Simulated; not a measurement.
CuO (Tenorite):

```
CELL_PARAMETERS angstrom
2.34185 -1.71130 0.00000
2.34185 1.71130 0.00000
-0.85003 0.00000 5.05787
ATOMIC_POSITIONS crystal
Cu 0.50000 0.00000 0.50000
Cu 0.00000 0.50000 0.00000
O 0.41840 0.58160 0.75000
O 0.58160 0.41840 0.25000
```

Program: an electronic-structure code. Alike in all runs: potentials or basis built-in PAW; no spin polarisation; cell as given; k mesh 10 × 10 × 5; smearing fermi-dirac 0.05 eV. Hardware: 2 threads of Arm Neoverse V1, with other jobs on the host.

Problem. Order these runs on this cell by their wall time, lowest first.
A. task band structure; level PBE+U; U Cu d U = 5.3 eV; cutoff (eV) 420; points for each segment of the path 14; hubbard projectors ortho-atomic (the default); double counting fll (the default)
B. task single point; level PBE; cutoff (eV) 250
C. task band structure; level r2SCAN+U; U Cu d U = 5.3 eV; cutoff (eV) 500; points for each segment of the path 14; hubbard projectors ortho-atomic (the default); double counting fll (the default)

Solution. B (3.3 s), A (11 s), C (28 s).

Caveats: the run has no spin polarisation; U without spin polarisation on a metal has little footing (some runs); the cutoff lies under the one recommended for these potentials (some runs).
